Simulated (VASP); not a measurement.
Crystal: TiCl3.

```xyz
8
Lattice="2.9853 1.7236 5.8691 -2.9853 1.7236 5.8691 0.0000 -3.4471 5.8691" Properties=species:S:1:pos:R:3 pbc="T T T"
Ti    0.0000    0.0000    5.8699
Ti    0.0000    0.0000   11.7374
Cl   -0.9402    1.7247    7.2711
Cl   -1.0235   -1.6765    7.2711
Cl    1.9637   -0.0481    7.2711
Cl    0.9402   -1.7247   10.3361
Cl    1.0235    1.6765   10.3361
Cl   -1.9637    0.0481   10.3361
```

Base run:

| Property | Result |
| --- | --- |
| Program | VASP 6.6.1 |
| Functional | PBE |
| Dispersion | D3(BJ) |
| Potentials or basis | VASP PAW PBE potentials, release 64 (Ti_sv, Cl) |
| Cutoff | 520 eV |
| k mesh | 5 × 5 × 5 |
| Occupations | fermi-dirac, width 0.05 eV |
| Spin | collinear spin, antiferromagnetic start |
| Starting moments | [1.0, -1.0, 0.0, 0.0, 0.0, 0.0, 0.0, 0.0] μB |

Its results: band gap on the k mesh none (metal or under the smearing width); pressure -0.1 GPa; net moment 0.00 μB per cell; site moments Ti +0.46, -0.46; Cl +0.00, -0.00 μB; largest force 0.007 eV/Å.

Q: The run is repeated on the same cell with these changes: spin from collinear spin, antiferromagnetic start to collinear spin, ferromagnetic start; moments at the start from [1.0, -1.0, 0.0, 0.0, 0.0, 0.0, 0.0, 0.0 to [1.0, 1.0, 0.0, 0.0, 0.0, 0.0, 0.0, 0.0]. What comes out?

A: Band gap on the k mesh none (metal or under the smearing width); pressure -0.2 GPa; net moment 2.00 μB per cell; site moments Ti +0.84; Cl -0.01 μB; largest force 0.012 eV/Å.

Caveats: semilocal functionals often make such compounds metallic where correlation or magnetic order opens a gap, which also shifts bond lengths; pairwise dispersion overbinds metals, which lowers pressure and volume.

Of two timed runs behind this (PBE+D3(BJ) single point; inputs of 8 atoms), the shorter needed 6.1 min of wall time and the longer 6.3 min, on one MPI rank of Intel Xeon 6975P-C (Granite Rapids). Launch command: `mpirun -np 1 vasp_std > vasp.out`. The hosts were shared with other jobs.
